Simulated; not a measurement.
# LaGePt: further runs on the relaxed cell

An exercise on one series of results from a longer session: the logs are not shown, and one member is left open.

Program: an electronic-structure code. Level of theory: DFT PBE, scalar-relativistic, plane waves, PAW. These are calculated values, not measurements.

**Starting point**

Symmetry: I4_1md, No. 109, tetragonal system. Conventional cell: a = 4.303 Å, b = 4.303 Å, c = 15.142 Å, α = 90.00°, β = 90.00°, γ = 90.00°. La (site symmetry 2mm) is surrounded by 6 Ge at 3.28 to 3.34 Å and 6 Pt at 3.30 Å. Ge (site symmetry 2mm) has 3 Pt at 2.50 to 2.51 Å as nearest neighbours. Pt (site symmetry 2mm) is surrounded by 3 Ge at 2.50 to 2.51 Å.

As a file:

```cif
data_structure
_symmetry_space_group_name_H-M 'I4_1md'
_symmetry_Int_Tables_number 109
_cell_length_a 4.3027
_cell_length_b 4.3027
_cell_length_c 15.1423
_cell_angle_alpha 90.000
_cell_angle_beta 90.000
_cell_angle_gamma 90.000
_cell_volume 280.33
loop_
_atom_site_label
_atom_site_type_symbol
_atom_site_symmetry_multiplicity
_atom_site_Wyckoff_symbol
_atom_site_fract_x
_atom_site_fract_y
_atom_site_fract_z
_atom_site_occupancy
La1 La 4 a 0.50000 0.00000 0.24994 1
Ge1 Ge 4 a 0.00000 0.50000 0.16907 1
Pt1 Pt 4 a 0.50000 0.00000 0.83499 1
```

It goes back to an entry of the Materials Project.

It is the result of an earlier relaxation at this level (volume 23.36 Å³/atom; gap on the mesh: none (metal)).

The first run:

input.yaml

```yaml
crystal:
  lattice:
    - [-2.1295949487, 2.1295949487, 7.494678111]
    - [2.1295949487, -2.1295949487, 7.494678111]
    - [2.1295949487, 2.1295949487, -7.494678111]
  atoms:
    - { symbol: La, position: [0.4999355809, 0.9999355809, 0.5] }
    - { symbol: La, position: [0.7499355809, 0.7499355809, 0.0] }
    - { symbol: Ge, position: [0.9190720229, 0.4190720229, 0.5] }
    - { symbol: Ge, position: [0.1690720229, 0.1690720229, 0.0] }
    - { symbol: Pt, position: [0.0849913962, 0.5849913962, 0.5] }
    - { symbol: Pt, position: [0.3349913962, 0.3349913962, 0.0] }
basis:
  ecutwfc: 420
kpoints:
  mp_grid: { grid: [12, 12, 12] }
hamiltonian:
  xc: pbe
scf:
  occupations: { method: gaussian, width: 0.1 }
output:
  forces: true
  stress: true
  eigenvalues: true
relax:
  adjacent_minimum: "off"
  f_tol: 0.01
  max_steps: 30
  cell: { stress_tol: 0.1, fix: [volume] }
```

The run is started by

```bash
dft run input.yaml --threads 2 --pin off --max-ram 5120MiB --backend cpu --events-out ev --progress --plain --runs-dir out
```

Steps of the session up to this table: Volume × 0.97; The cell scaled to 1.03 of its volume; Volume × 0.94; The cell scaled to 1.06 of its volume; Volume × 0.91; Point at V/V0 = 1.10; Volume × 0.88.

One of the session's tables, all rows but one given; the rest of the session is left out.

It belongs to the step «Fit of the equation of state». 

```
volume (Å³/atom)  energy above the lowest point (meV/atom)  pressure (GPa)
          20.557                                     129.3           16.60
          21.258                                         ?               ?
          21.959                                      28.5            6.95
          22.660                                       6.6            3.17
          23.361                                       0.0           -0.03
          24.061                                       6.3           -2.75
          24.762                                      23.5           -5.04
          25.697                                      60.6           -7.54
```

**Question.** Estimate the row for volume (Å³/atom) = 21.258.

Worked estimate for «energy above the lowest point (meV/atom)». A straight line through the neighbours (20.557, 129.3) and (21.959, 28.5) gives 129.3 + (28.5 − 129.3) × (21.258 − 20.557) / (21.959 − 20.557) = 78.9; a parabola fitted to 3 rows on both sides gives 69.4.

**Answer.** energy above the lowest point (meV/atom): 68.4; pressure (GPa): 11.40. In «energy above the lowest point (meV/atom)» the line misses by +10.5 and the parabola by +1.0.

Cost: 7 of the runs behind this (PBE fixed-volume relaxation; inputs of 6 atoms) needed 3.8 to 8 min of wall time each (median 4.5 min), on 2 threads of Intel Xeon at 2.7 GHz. The hosts were shared, and the program was a development build.
